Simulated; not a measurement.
# TiAu (P-6m2): reference runs

How does TiAu come out in PBEsol? The cell is run as given and disturbed.

Everything below comes from runs of the program. Logs are shortened: lines on timing, memory, paths and dates and some standing lists are left out, and cuts for length are marked.

## (1) Starting point

It takes space group P-6m2 (No. 187, hexagonal). The conventional cell has a = 2.986 Å, b = 2.986 Å, c = 4.554 Å, α = 90.00°, β = 90.00°, γ = 120.00°. Au (site symmetry -6m2) has 6 Ti at 2.86 Å and 6 Au at 2.99 Å as nearest neighbours. Ti (site symmetry -6m2) is surrounded by 6 Au at 2.86 Å and 6 Ti at 2.99 Å.

Measurements of this composition are mostly on another form, of space group No. 51.

## (2) Single point, PBEsol

File input.yaml:

```yaml
crystal:
  lattice:
    - [2.9864759274, 0.0, 0.0]
    - [-1.4932379637, 2.5863640209, 0.0]
    - [0.0, 0.0, 4.554018]
  atoms:
    - { symbol: Au, position: [0.3333333333, 0.6666666667, 0.5] }
    - { symbol: Ti, position: [0.0, 0.0, 0.0] }
hamiltonian:
  xc: pbesol
  pseudopotentials: { kind: paw }
kpoints:
  mp_grid: { grid: [10, 10, 6] }
scf:
  occupations: { method: fermi_dirac, width: 0.05 }
output:
  forces: true
  stress: true
  eigenvalues: true
```

Potentials or basis: built-in PAW.

Run with:

```bash
> dft run input.yaml --threads 2 --pin off --max-ram 5632MiB --backend cpu --events-out ev --progress --plain --runs-dir out
```

Output:

```text
Warning: RAYON_NUM_THREADS=2 ignored (pool sized by the plan → 2); use --threads N
Engine: dft, aarch64-unknown-linux-gnu
Pseudopotentials: kind: paw
Pseudopotential: Au, paw, valence charge 19, recommended cutoff 420 eV (normal), Au.paw
Pseudopotential: Ti, paw, valence charge 12, recommended cutoff 420 eV (normal), Ti.paw
Functional definition: PBEsol
  exchange = pbesol_x
  correlation = pbesol_c
Crystal: 2 atoms, lattice volume = 35.176 Å³
Basis set: ecut = 420 eV, 675 PW (Γ), exchange–correlation on 40×40×64 points (8 copies of the dense FFT grid, shifted against one another)
Bands: 20, of which v1, the nominal top of the filled ones, is band 16 counted from 1 (15 counted from 0)
Symmetry: 12 space group operations
Space group: P-6m2 (ITA 187), of the structure as read, at distance tolerance 3.3e-5 Å
k-points: 56 of 600 (time reversal used)
Non-local potential: Au, projectors of the file, l = 0: 3, l = 1: 2, l = 2: 2, l = 3: 1
Non-local potential: Ti, projectors of the file, l = 0: 3, l = 1: 2, l = 2: 3, l = 3: 1
PAW form: soft (Blöchl's): semilocal exchange-correlation on the pseudo side does not see the compensation charge
PAW frozen core: Au, regenerated for the run's functional, and the local potential with it (the file was generated under x = pbe(κ = 0.804, μ = 0.2195149727645171), c = pbe(β = 0.06672455060314922))
PAW frozen core: Ti, regenerated for the run's functional, and the local potential with it (the file was generated under x = pbe(κ = 0.804, μ = 0.2195149727645171), c = pbe(β = 0.06672455060314922))
PAW one-centre angular grid: Au, 590 points (default); XC on 64 Gauss nodes
PAW one-centre angular grid: Ti, 590 points (default); XC on 64 Gauss nodes
Initial density: superposition of atomic densities (neutral atoms: chi_scale 0, normalization atom), corrected by the library's trained network
Initial wavefunctions: pseudopotential atomic-orbital guess
Functional: x = pbesol(κ = 0.804, μ = 0.12345679012345678), c = pbesol(β = 0.046)
SCF iter   1: F=—  HF=-15481.322835 eV  |F-HF|=—  |Δ(HF+E_count)|=         —  Δρ=9.72e-3  dr2=4.27e-2  ethr=1.77e-3  ⟨swp⟩=4.1  Hψ=4285  notcnv=0
preconditioner: auto → none  [metal: Δε(μ)=0.009 eV  Ē_g=5.976 eV  σ=0.050 eV  W_gap=0.04  n_scr=8 (ndim 8)  ℏωp=24.2 eV  f_vac=0.000  D(μ)=3.33/eV (n_scr^D=36)  sad-step TF]
SCF iter   2: F=—  HF=-15481.321015 eV  |F-HF|=—  |Δ(HF+E_count)|=   1.82e-3  Δρ=6.68e-3  dr2=2.80e-2  ethr=1.38e-4  ⟨swp⟩=1.9  Hψ=1668  notcnv=0
SCF iter   3: F=—  HF=-15481.317157 eV  |F-HF|=—  |Δ(HF+E_count)|=   3.86e-3  Δρ=1.43e-3  dr2=6.38e-4  ethr=9.04e-5  ⟨swp⟩=2.0  Hψ=1434  notcnv=0
SCF iter   4: F=—  HF=-15481.317019 eV  |F-HF|=—  |Δ(HF+E_count)|=   1.38e-4  Δρ=4.64e-4  dr2=7.86e-5  ethr=2.06e-6  ⟨swp⟩=2.6  Hψ=2098  notcnv=0
SCF iter   5: F=—  HF=-15481.316985 eV  |F-HF|=—  |Δ(HF+E_count)|=   3.35e-5  Δρ=1.26e-4  dr2=4.39e-6  ethr=2.54e-7  ⟨swp⟩=2.2  Hψ=1400  notcnv=0
SCF iter   6: F=-15481.316984 eV  HF=-15481.316984 eV  |F-HF|=4.45e-8  |Δ(HF+E_count)|=   9.58e-7  Δρ=1.77e-5  dr2=7.54e-8  ethr=3.23e-10  ⟨swp⟩=3.5  Hψ=4581  notcnv=0
SCF 1 converged in 6 iterations: F = -15481.316984 eV  dr2 = 7.54e-8
SCF converged after 6 iterations
Free energy (F): -15481.316984 eV
Harris-Foulkes:  -15481.316984 eV  (|F-HF|=4.45e-8)
Internal energy: -15481.289380 eV  (E = F + TS)
E sigma→0 (E₀):  -15481.303182 eV
Entropy (-TS):   -0.027604 eV (-13.802 meV/atom)
Fermi energy:    16.582864 eV
--- Per-component energies (eV) ---
  E_band       = -412.900698
  E_kinetic    = 874.749829
  E_local      = -2770.811336  (includes V_loc(G=0)·N_el)
  E_nonlocal   = 84.787979
  E_hartree    = 1163.438219
  E_xc         = -323.388329
  E_vxc        = -396.254836  (∫ρ·V_xc dr)
  E_paw        = -10586.768441  (= ΣΔE_a)
  E_vpaw       = -532.240285  (= ΣTr[D̂ρ^β])
  E_aug_tail   = 0.001492  (compensation charges beyond the density's cutoff)
  E_ewald      = -3923.747656
  E_core_change = 0.448863  (= ΣΔE_core)
  E_smearing   = -0.027604  (= −TS)
  E_closure    = 0.000000  (closes the sum)
  Σ components = -15481.316984   (vs F -15481.316984, Δ=0.00e0)
--- Forces (eV/Å), atoms counted from 1 ---
  atom   1  Au     0.00000000     0.00000000     0.00000000
  atom   2  Ti     0.00000000     0.00000000     0.00000000
  max |Σ_I F_I| component: 1.11e-16 eV/Å
--- Stress (GPa, compression-positive) ---
       -7.097102       0.000000       0.000000
        0.000000      -7.097102       0.000000
        0.000000       0.000000      -7.596375
  P = ⅓ Tr σ = -7.2635 GPa (-72.635 kbar)
--- Band table (eV; the first three rows and the last of 56) ---
  k-point 0: bands = ["-89.4506", "-40.8913", "-40.7260", "-40.7260", "-40.2106", "-16.6676", "-16.2949", "-16.2949", "7.9426", "10.5123", "11.8942", "11.8942", "12.8551", "12.8551", "15.6489", "16.6587", "17.3965", "17.3965", "18.7797", "18.7797"]
  k-point 1: bands = ["-89.4506", "-40.8945", "-40.7260", "-40.7260", "-40.2071", "-16.6708", "-16.2950", "-16.2950", "8.1278", "10.6126", "11.8783", "11.8783", "12.8483", "12.8483", "14.8145", "16.6023", "17.4500", "17.4500", "18.7885", "18.7885"]
  k-point 2: bands = ["-89.4506", "-40.9008", "-40.7260", "-40.7260", "-40.2002", "-16.6772", "-16.2951", "-16.2951", "8.5503", "10.9762", "11.8499", "11.8499", "12.8295", "12.8295", "13.2246", "16.4953", "17.5821", "17.5821", "18.7800", "18.7800"]
  k-point 55: bands = ["-89.4456", "-40.8772", "-40.8128", "-40.7924", "-40.1445", "-16.6056", "-16.6053", "-16.5302", "11.0734", "11.5068", "11.5911", "11.8512", "12.0455", "15.8892", "15.9172", "16.4715", "16.8910", "18.6839", "20.0631", "21.9634"]
```

Run time: 2 s. Hardware: 2 threads of Arm Neoverse V1, shared host; peak memory 0.34 GiB.

Results:

```
Free energy            : -15481.3170 eV
Pressure               : -7.3 GPa
Band gap on the k mesh : none (metal or under the smearing width)
```

Stress tensor (GPa, compression positive):
```
-7.10  0.00  0.00
 0.00 -7.10  0.00
 0.00  0.00 -7.60
```

Levels at points of the mesh, in eV from the Fermi level:
```
             k point  band 12  band 13  band 14  band 15  band 16  band 17  band 18  band 19
  (0.00, 0.00, 0.00)    -4.69    -3.73    -3.73    -0.93     0.08     0.81     0.81     2.20
 (0.00, 0.00, -0.50)    -4.75    -4.72    -3.77    -3.77    -0.14     1.08     1.08     2.18
 (0.00, -0.50, 0.00)    -4.29    -2.55    -2.23    -0.67    -0.43     0.63     2.22     3.12
(0.00, -0.50, -0.50)    -4.05    -2.56    -1.49    -1.22     0.50     0.79     1.36     2.60
```

Caveat: the PAW data sets come from PBE, with cores solved anew for the run's functional, which leaves a small shift of forces and pressure.

## (3) Single point, PBEsol (atoms moved at random, drawn with an rms of 0.05 Å)

Edit input.yaml of step 2 so:

```diff
@@ -6,4 +6,4 @@
   atoms:
-    - { symbol: Au, position: [0.3333333333, 0.6666666667, 0.5] }
-    - { symbol: Ti, position: [0.0, 0.0, 0.0] }
+    - { symbol: Au, position: [0.320638, 0.657225, 0.503852] }
+    - { symbol: Ti, position: [0.014523, 0.013419, -0.006051] }
 hamiltonian:
```

Potentials or basis: built-in PAW.

Run with:

```bash
> dft run input.yaml --threads 2 --pin off --max-ram 5632MiB --backend cpu --events-out ev --progress --plain --runs-dir out
```

It took 10 s on 2 threads of Arm Neoverse V1, shared host; peak memory 0.49 GiB.

The run converged. Its results:

```yaml
Free_energy: -15481.3058 eV
Pressure: -7.0 GPa
Largest_force: 0.277 eV/Å
Band_gap_on_the_k_mesh: none (metal or under the smearing width)
```

Forces in eV/Å, atoms in the order of the input:
```
Au   0.091  0.128 -0.228
Ti  -0.091 -0.128  0.229
```

Stress tensor (GPa, compression positive):
```
-7.68 -0.63 -0.07
-0.63 -6.16 -0.12
-0.07 -0.12 -7.27
```

Levels at points of the mesh, in eV from the Fermi level:
| k point | band 11 | band 12 | band 13 | band 14 | band 15 | band 16 | band 17 | band 18 | band 19 | band 20 |
| --- | --- | --- | --- | --- | --- | --- | --- | --- | --- | --- |
| (0.00, 0.00, 0.00) | -4.70 | -4.70 | -3.79 | -3.69 | -0.95 | 0.08 | 0.81 | 0.83 | 2.14 | 2.25 |
| (0.00, 0.00, -0.50) | -4.77 | -4.74 | -4.71 | -3.79 | -3.77 | -0.14 | 1.06 | 1.10 | 2.14 | 2.21 |
| (0.00, -0.50, 0.00) | -5.03 | -4.27 | -2.57 | -2.30 | -0.78 | -0.44 | 0.62 | 2.20 | 3.12 | 4.12 |
| (0.00, -0.50, -0.50) | -4.87 | -4.05 | -2.57 | -1.46 | -1.11 | 0.39 | 0.78 | 1.37 | 2.56 | 3.12 |
| (-0.50, 0.00, 0.00) | -5.10 | -4.33 | -2.56 | -2.16 | -0.56 | -0.41 | 0.63 | 2.24 | 3.11 | 4.16 |
| (-0.50, 0.00, -0.50) | -4.77 | -4.09 | -2.57 | -1.54 | -1.35 | 0.61 | 0.80 | 1.35 | 2.65 | 3.13 |
| (-0.50, -0.50, 0.00) | -5.06 | -4.29 | -2.57 | -2.25 | -0.70 | -0.44 | 0.62 | 2.20 | 3.12 | 4.13 |
| (-0.50, -0.50, -0.50) | -4.84 | -4.07 | -2.57 | -1.48 | -1.20 | 0.47 | 0.79 | 1.37 | 2.59 | 3.13 |

Caveat: the PAW data sets come from PBE, with cores solved anew for the run's functional, which leaves a small shift of forces and pressure. The run has no spin-orbit coupling, so splittings on Au are missing.
